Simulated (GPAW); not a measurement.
# Ag3Au (Pm-3m) in GPAW: notebook, part 2 of 2

GPAW 26.7.0. Earlier steps stand in the parts before.

## Step 3: Relaxation of cell and atoms, PBEsol, target pressure 2 GPa, at which the enthalpy is minimised

Input file run.py:

```python
from ase import Atoms
from ase.filters import FrechetCellFilter
from ase.io import write
from ase.optimize import BFGS
from ase.units import GPa
from gpaw import GPAW, PW, setup_paths

setup_paths.insert(0, '.')

atoms = Atoms(['Au', 'Ag', 'Ag', 'Ag'],
              cell=[[4.1110932, 0.0, 0.0],
                    [0.0, 4.1110932, 0.0],
                    [0.0, 0.0, 4.1110932]],
              scaled_positions=[[0.0, 0.0, 0.0],
                                [0.5, 0.5, 0.0],
                                [0.0, 0.5, 0.5],
                                [0.5, 0.0, 0.5]],
              pbc=True)

calc = GPAW(mode=PW(600),
            xc='PBEsol',
            kpts={'size': (6, 6, 6), 'gamma': True},
            occupations={'name': 'fermi-dirac', 'width': 0.05},
            nbands=53,
            convergence={'density': 1e-05, 'forces': 0.0001},
            maxiter=150,
            txt='gpaw.txt')
atoms.calc = calc
opt = BFGS(FrechetCellFilter(atoms, scalar_pressure=2 * GPa), trajectory='relax.traj', logfile='-')
done = opt.run(fmax=0.02, steps=60)
calc.write('gs.gpw')
write('result.traj', atoms)
print('Converged:', done)
print('Cell:', atoms.cell.cellpar().round(4))
print('Volume:', round(atoms.get_volume(), 4))
print(atoms.get_scaled_positions().round(5))
```

Potentials or basis: PAW data sets generated in the run's folder for this functional, pw.

Started as:

```sh
> gpaw-setup -f PBEsol Ag Au
> OMP_NUM_THREADS=1 python run.py
```

gpaw.txt:

```text
__  _  _
 | _ |_)|_||  |
 |__||  | ||/\| - 26.7.0

Input parameters:
  mode=PW(ecut=600.0),
  convergence={'density': 1e-05, 'forces': 0.0001},
  kpts=MonkhorstPack(size=(6, 6, 6), gamma=True),
  maxiter=150,
  nbands=53,
  occupations=Occupations(name='fermi-dirac', width=0.05),
  xc=XC(name='PBEsol')

Diagonalizing LCAO Hamiltonian
Converting LCAO to pw mode
    .---------.
   /|         |
  / |         |
 *  |         |
 |Ag|         |
 |  .---------.
 | /  Ag     /
 |/    Ag   /
 Au--------*

Atoms  # Å, Bohr magnetons
|   | symbol |        x |        y |        z |    initial magnetic moments |
|---|--------|----------|----------|----------|-----------------------------|
| 0 |     Au | 0.000000 | 0.000000 | 0.000000 | ( 0.0000,  0.0000,  0.0000) |
| 1 |     Ag | 2.055547 | 2.055547 | 0.000000 | ( 0.0000,  0.0000,  0.0000) |
| 2 |     Ag | 0.000000 | 2.055547 | 2.055547 | ( 0.0000,  0.0000,  0.0000) |
| 3 |     Ag | 2.055547 | 0.000000 | 2.055547 | ( 0.0000,  0.0000,  0.0000) |

Unit cell  # Å
| periodic |        x |        y |        z |  lengths |    angles |
|----------|----------|----------|----------|----------|-----------|
|      yes | 4.111093 | 0.000000 | 0.000000 | 4.111093 | 90.000000 |
|      yes | 0.000000 | 4.111093 | 0.000000 | 4.111093 | 90.000000 |
|      yes | 0.000000 | 0.000000 | 4.111093 | 4.111093 | 90.000000 |

Number of symmetries: 48
Symmetry operations  # r_c * U_cc + t_c -> r_c
|    | kind |            matrix            |
|----|------|------------------------------|
|  0 |  E   |  1, 0, 0,  0, 1, 0,  0, 0, 1 |
|  1 |  σ   |  1, 0, 0,  0, 1, 0,  0, 0,-1 |
|  2 |  σ   |  1, 0, 0,  0, 0, 1,  0, 1, 0 |
|  3 |  C4  |  1, 0, 0,  0, 0, 1,  0,-1, 0 |
|  4 |  C4  |  1, 0, 0,  0, 0,-1,  0, 1, 0 |
|  5 |  σ   |  1, 0, 0,  0, 0,-1,  0,-1, 0 |
|  6 |  σ   |  1, 0, 0,  0,-1, 0,  0, 0, 1 |
|  7 |  C2  |  1, 0, 0,  0,-1, 0,  0, 0,-1 |
|  8 |  σ   |  0, 1, 0,  1, 0, 0,  0, 0, 1 |
|  9 |  C2  |  0, 1, 0,  1, 0, 0,  0, 0,-1 |
| 10 |  C3  |  0, 1, 0,  0, 0, 1,  1, 0, 0 |
| 11 |  S6  |  0, 1, 0,  0, 0, 1, -1, 0, 0 |
| 12 |  S6  |  0, 1, 0,  0, 0,-1,  1, 0, 0 |
| 13 |  C3  |  0, 1, 0,  0, 0,-1, -1, 0, 0 |
[... 237 lines left out ...]
Forces  # eV/Ang
|        x |        y |        z |
|----------|----------|----------|
|  0.00000 |  0.00000 |  0.00000 |  # Au   0
| -0.00000 | -0.00000 |  0.00000 |  # Ag   1
|  0.00000 | -0.00000 | -0.00000 |  # Ag   2
| -0.00000 |  0.00000 | -0.00000 |  # Ag   3

Interpolating wave functions to new cell
    .---------.
   /|         |
  / |         |
 *  |         |
 | Ag         |
 |  .-Ag------.
 | /    Ag   /
 |/         /
 Au--------*

Atoms  # Å, Bohr magnetons
|   | symbol |        x |        y |        z |    initial magnetic moments |
|---|--------|----------|----------|----------|-----------------------------|
| 0 |     Au | 0.000000 | 0.000000 | 0.000000 | ( 0.0000,  0.0000,  0.0000) |
| 1 |     Ag | 2.050664 | 2.050664 | 0.000000 | ( 0.0000,  0.0000,  0.0000) |
| 2 |     Ag | 0.000000 | 2.050664 | 2.050664 | ( 0.0000,  0.0000,  0.0000) |
| 3 |     Ag | 2.050664 | 0.000000 | 2.050664 | ( 0.0000,  0.0000,  0.0000) |

Unit cell  # Å
| periodic |        x |        y |        z |  lengths |    angles |
|----------|----------|----------|----------|----------|-----------|
|      yes | 4.101329 | 0.000000 | 0.000000 | 4.101329 | 90.000000 |
|      yes | 0.000000 | 4.101329 | 0.000000 | 4.101329 | 90.000000 |
|      yes | 0.000000 | 0.000000 | 4.101329 | 4.101329 | 90.000000 |

Number of symmetries: 48
Symmetry operations  # r_c * U_cc + t_c -> r_c
|    | kind |            matrix            |
|----|------|------------------------------|
|  0 |  E   |  1, 0, 0,  0, 1, 0,  0, 0, 1 |
|  1 |  σ   |  1, 0, 0,  0, 1, 0,  0, 0,-1 |
|  2 |  σ   |  1, 0, 0,  0, 0, 1,  0, 1, 0 |
|  3 |  C4  |  1, 0, 0,  0, 0, 1,  0,-1, 0 |
|  4 |  C4  |  1, 0, 0,  0, 0,-1,  0, 1, 0 |
|  5 |  σ   |  1, 0, 0,  0, 0,-1,  0,-1, 0 |
|  6 |  σ   |  1, 0, 0,  0,-1, 0,  0, 0, 1 |
|  7 |  C2  |  1, 0, 0,  0,-1, 0,  0, 0,-1 |
|  8 |  σ   |  0, 1, 0,  1, 0, 0,  0, 0, 1 |
|  9 |  C2  |  0, 1, 0,  1, 0, 0,  0, 0,-1 |
| 10 |  C3  |  0, 1, 0,  0, 0, 1,  1, 0, 0 |
| 11 |  S6  |  0, 1, 0,  0, 0, 1, -1, 0, 0 |
| 12 |  S6  |  0, 1, 0,  0, 0,-1,  1, 0, 0 |
| 13 |  C3  |  0, 1, 0,  0, 0,-1, -1, 0, 0 |
[... 228 lines left out ...]
Stress tensor  # eV/Ang^3
|        x |        y |        z |
|----------|----------|----------|
| 0.020984 | 0.000000 | 0.000000 |
| 0.000000 | 0.020984 | 0.000000 |
| 0.000000 | 0.000000 | 0.020984 |

Forces  # eV/Ang
|        x |       y |        z |
|----------|---------|----------|
|  0.00000 | 0.00000 | -0.00000 |  # Au   0
| -0.00000 | 0.00000 |  0.00000 |  # Ag   1
|  0.00000 | 0.00000 |  0.00000 |  # Ag   2
|  0.00000 | 0.00000 |  0.00000 |  # Ag   3

Interpolating wave functions to new cell

         Ag
            Ag
              Ag
       Au

Atoms  # Å, Bohr magnetons
|   | symbol |         x |         y |         z |    initial magnetic moments |
|---|--------|-----------|-----------|-----------|-----------------------------|
| 0 |     Au |  0.000000 | -0.000000 |  0.000000 | ( 0.0000,  0.0000,  0.0000) |
| 1 |     Ag |  2.019151 |  2.019151 | -0.000000 | ( 0.0000,  0.0000,  0.0000) |
| 2 |     Ag | -0.000000 |  2.019151 |  2.019151 | ( 0.0000,  0.0000,  0.0000) |
| 3 |     Ag |  2.019151 | -0.000000 |  2.019151 | ( 0.0000,  0.0000,  0.0000) |

Unit cell  # Å
| periodic |         x |         y |        z |  lengths |    angles |
|----------|-----------|-----------|----------|----------|-----------|
|      yes |  4.038302 | -0.000000 | 0.000000 | 4.038302 | 90.000000 |
|      yes | -0.000000 |  4.038302 | 0.000000 | 4.038302 | 90.000000 |
|      yes | -0.000000 |  0.000000 | 4.038302 | 4.038302 | 90.000000 |

Number of symmetries: 48
Symmetry operations  # r_c * U_cc + t_c -> r_c
|    | kind |            matrix            |
|----|------|------------------------------|
|  0 |  E   |  1, 0, 0,  0, 1, 0,  0, 0, 1 |
|  1 |  σ   |  1, 0, 0,  0, 1, 0,  0, 0,-1 |
|  2 |  σ   |  1, 0, 0,  0, 0, 1,  0, 1, 0 |
|  3 |  C4  |  1, 0, 0,  0, 0, 1,  0,-1, 0 |
|  4 |  C4  |  1, 0, 0,  0, 0,-1,  0, 1, 0 |
|  5 |  σ   |  1, 0, 0,  0, 0,-1,  0,-1, 0 |
|  6 |  σ   |  1, 0, 0,  0,-1, 0,  0, 0, 1 |
|  7 |  C2  |  1, 0, 0,  0,-1, 0,  0, 0,-1 |
|  8 |  σ   |  0, 1, 0,  1, 0, 0,  0, 0, 1 |
|  9 |  C2  |  0, 1, 0,  1, 0, 0,  0, 0,-1 |
| 10 |  C3  |  0, 1, 0,  0, 0, 1,  1, 0, 0 |
| 11 |  S6  |  0, 1, 0,  0, 0, 1, -1, 0, 0 |
| 12 |  S6  |  0, 1, 0,  0, 0,-1,  1, 0, 0 |
| 13 |  C3  |  0, 1, 0,  0, 0,-1, -1, 0, 0 |
[... 221 lines left out ...]
|         36 |        19.723 |     0.000 |
|         37 |        19.723 |     0.000 |
|        ... |               |           |
|         52 |        33.462 |     0.000 |

No gap
No difference between direct/indirect transitions

Stress tensor  # eV/Ang^3
|         x |         y |         z |
|-----------|-----------|-----------|
| -0.016471 |  0.000000 |  0.000000 |
|  0.000000 | -0.016471 |  0.000000 |
|  0.000000 |  0.000000 | -0.016471 |

Forces  # eV/Ang
|        x |        y |        z |
|----------|----------|----------|
|  0.00000 |  0.00000 | -0.00000 |  # Au   0
|  0.00000 |  0.00000 | -0.00000 |  # Ag   1
| -0.00000 |  0.00000 |  0.00000 |  # Ag   2
|  0.00000 | -0.00000 |  0.00000 |  # Ag   3

Interpolating wave functions to new cell

         Ag
            Ag
              Ag
       Au

Atoms  # Å, Bohr magnetons
|   | symbol |         x |         y |         z |    initial magnetic moments |
|---|--------|-----------|-----------|-----------|-----------------------------|
| 0 |     Au |  0.000000 | -0.000000 |  0.000000 | ( 0.0000,  0.0000,  0.0000) |
| 1 |     Ag |  2.022347 |  2.022347 | -0.000000 | ( 0.0000,  0.0000,  0.0000) |
| 2 |     Ag | -0.000000 |  2.022347 |  2.022347 | ( 0.0000,  0.0000,  0.0000) |
| 3 |     Ag |  2.022347 | -0.000000 |  2.022347 | ( 0.0000,  0.0000,  0.0000) |

Unit cell  # Å
| periodic |         x |         y |        z |  lengths |    angles |
|----------|-----------|-----------|----------|----------|-----------|
|      yes |  4.044694 | -0.000000 | 0.000000 | 4.044694 | 90.000000 |
|      yes | -0.000000 |  4.044694 | 0.000000 | 4.044694 | 90.000000 |
|      yes | -0.000000 |  0.000000 | 4.044694 | 4.044694 | 90.000000 |

Number of symmetries: 48
Symmetry operations  # r_c * U_cc + t_c -> r_c
|    | kind |            matrix            |
|----|------|------------------------------|
|  0 |  E   |  1, 0, 0,  0, 1, 0,  0, 0, 1 |
|  1 |  σ   |  1, 0, 0,  0, 1, 0,  0, 0,-1 |
|  2 |  σ   |  1, 0, 0,  0, 0, 1,  0, 1, 0 |
|  3 |  C4  |  1, 0, 0,  0, 0, 1,  0,-1, 0 |
|  4 |  C4  |  1, 0, 0,  0, 0,-1,  0, 1, 0 |
|  5 |  σ   |  1, 0, 0,  0, 0,-1,  0,-1, 0 |
|  6 |  σ   |  1, 0, 0,  0,-1, 0,  0, 0, 1 |
|  7 |  C2  |  1, 0, 0,  0,-1, 0,  0, 0,-1 |
|  8 |  σ   |  0, 1, 0,  1, 0, 0,  0, 0, 1 |
|  9 |  C2  |  0, 1, 0,  1, 0, 0,  0, 0,-1 |
| 10 |  C3  |  0, 1, 0,  0, 0, 1,  1, 0, 0 |
| 11 |  S6  |  0, 1, 0,  0, 0, 1, -1, 0, 0 |
| 12 |  S6  |  0, 1, 0,  0, 0,-1,  1, 0, 0 |
| 13 |  C3  |  0, 1, 0,  0, 0,-1, -1, 0, 0 |
[... 219 lines left out ...]
|         36 |        19.627 |     0.000 |
|         37 |        19.627 |     0.000 |
|        ... |               |           |
|         52 |        33.344 |     0.000 |

No gap
No difference between direct/indirect transitions

Stress tensor  # eV/Ang^3
|         x |         y |         z |
|-----------|-----------|-----------|
| -0.012162 | -0.000000 |  0.000000 |
| -0.000000 | -0.012162 |  0.000000 |
|  0.000000 |  0.000000 | -0.012162 |

Forces  # eV/Ang
|       x |        y |        z |
|---------|----------|----------|
| 0.00000 |  0.00000 | -0.00000 |  # Au   0
| 0.00000 |  0.00000 |  0.00000 |  # Ag   1
| 0.00000 |  0.00000 |  0.00000 |  # Ag   2
| 0.00000 | -0.00000 |  0.00000 |  # Ag   3

# Writing to gs.gpw (mode='')
```

Wall time 2.1 min (1 thread of Intel Xeon Platinum 8488C (Sapphire Rapids), shared host); peak memory 0.32 GiB.

What came out:

```yaml
Free_energy: -14.3460 eV
Relaxed_volume: 16.54 Å³/atom
Relaxed_cell: a = 4.045 Å, b = 4.045 Å, c = 4.045 Å, α = 90.00°, β = 90.00°, γ = 90.00°
Space_group_after_relaxing_to_0.05_Å: Pm-3m (No. 221)
Energy_change_on_relaxing_the_enthalpy_is_what_falls: -6.6 meV/atom
Ionic_steps: 4
Pressure_after_relaxing: 1.9 GPa
Band_gap_on_the_k_mesh: none (metal or under the smearing width)
```

The path:
| step | energy change (eV) | largest force (eV/Å) | pressure (GPa) | volume (Å³) |
| --- | --- | --- | --- | --- |
| 1 | 0.0000 | 0.0000 | -4.14 | 69.48 |
| 2 | -0.0116 | 0.0000 | -3.36 | 68.99 |
| 3 | -0.0219 | 0.0000 | 2.64 | 65.86 |
| 4 | -0.0264 | 0.0000 | 1.95 | 66.17 |

Final structure:
```
Au Ag
1.0
     4.04469    0.00000    0.00000
     0.00000    4.04469    0.00000
     0.00000    0.00000    4.04469
Au Ag
1 3
Direct
  0.00000 0.00000 0.00000
  0.50000 0.50000 0.00000
  0.00000 0.50000 0.50000
  0.50000 0.00000 0.50000
```

Caveat: with these Cu and Au data sets, volumes or pressures lay over 1.5 % or 2 GPa off other programs in two to four cells of ten; the real-space grid changes only in steps as the cell moves. Spin-orbit coupling is left out, which matters for the levels of Au.

## Step 4: Relaxation of cell and atoms, PBEsol, target pressure 5 GPa, at which the enthalpy is minimised

Changes to run.py since step 3:

```diff
@@ -28,3 +28,3 @@
 atoms.calc = calc
-opt = BFGS(FrechetCellFilter(atoms, scalar_pressure=2 * GPa), trajectory='relax.traj', logfile='-')
+opt = BFGS(FrechetCellFilter(atoms, scalar_pressure=5 * GPa), trajectory='relax.traj', logfile='-')
 done = opt.run(fmax=0.02, steps=60)
```

Started as:

```sh
> gpaw-setup -f PBEsol Ag Au
> OMP_NUM_THREADS=1 python run.py
```

Run time: 2.1 min. Hardware: 1 thread of Intel Xeon Platinum 8488C (Sapphire Rapids), shared host; peak memory 0.31 GiB.

It converged, with:

| Property | Result |
| --- | --- |
| Free energy | -14.3194 eV |
| Relaxed volume | 16.23 Å³/atom |
| Relaxed cell | a = 4.019 Å, b = 4.019 Å, c = 4.019 Å, α = 90.00°, β = 90.00°, γ = 90.00° |
| Space group after relaxing (to 0.05 Å) | Pm-3m (No. 221) |
| Energy change on relaxing (the enthalpy is what falls) | +0.0 meV/atom |
| Ionic steps | 4 |
| Pressure after relaxing | 4.9 GPa |
| Band gap on the k mesh | none (metal or under the smearing width) |

Step by step:
```
step  energy change (eV)  largest force (eV/Å)  pressure (GPa)  volume (Å³)
   1              0.0000                0.0000           -4.14        69.48
   2             -0.0164                0.0000           -2.97        68.75
   3              0.0209                0.0000            6.36        64.32
   4              0.0002                0.0000            4.86        64.91
```

Final structure:
```xyz
4
Lattice="4.0189 0.0000 0.0000 0.0000 4.0189 0.0000 0.0000 0.0000 4.0189" Properties=species:S:1:pos:R:3 pbc="T T T"
Au    0.0000    0.0000    0.0000
Ag    2.0095    2.0095    0.0000
Ag    0.0000    2.0095    2.0095
Ag    2.0095    0.0000    2.0095
```

Levels at points of the mesh, in eV from the Fermi level:
| k point | band 29 | band 30 | band 31 | band 32 | band 33 | band 34 |
| --- | --- | --- | --- | --- | --- | --- |
| (0.00, 0.00, 0.00) | -2.15 | -2.15 | 1.32 | 1.32 | 1.32 | 5.86 |
| (0.50, 0.00, 0.00) | -3.03 | -2.67 | -2.15 | 5.98 | 5.98 | 6.32 |
| (0.50, 0.50, 0.00) | -3.52 | -0.82 | -0.55 | -0.55 | 0.11 | 9.14 |
| (0.50, 0.50, 0.50) | -2.51 | -0.80 | -0.80 | -0.80 | -0.69 | 2.30 |

Caveat: with these Cu and Au data sets, volumes or pressures lay over 1.5 % or 2 GPa off other programs in two to four cells of ten; the real-space grid changes only in steps as the cell moves. The run has no spin-orbit coupling, so splittings on Au are missing.

## Step 5: The runs side by side

| cell | target pressure | gap on the mesh (eV) | pressure (GPa) |
| --- | --- | --- | --- |
| relaxed | - | none | 0.0 |
| relaxed to 2 GPa | 2 GPa | none | 1.9 |
| relaxed to 5 GPa | 5 GPa | none | 4.9 |

Alike in all rows: task relaxation of cell and atoms; level PBEsol; potentials or basis PAW data sets generated in the run's folder for this functional, pw; no spin polarisation; k mesh 6 × 6 × 6; cutoff (eV) 600; smearing fermi-dirac 0.05 eV.

Caveats: with these Cu and Au data sets, volumes or pressures lay over 1.5 % or 2 GPa off other programs in two to four cells of ten; the real-space grid changes only in steps as the cell moves.

Total energies depend on the potentials used, so only differences within one code and one set of settings carry meaning.
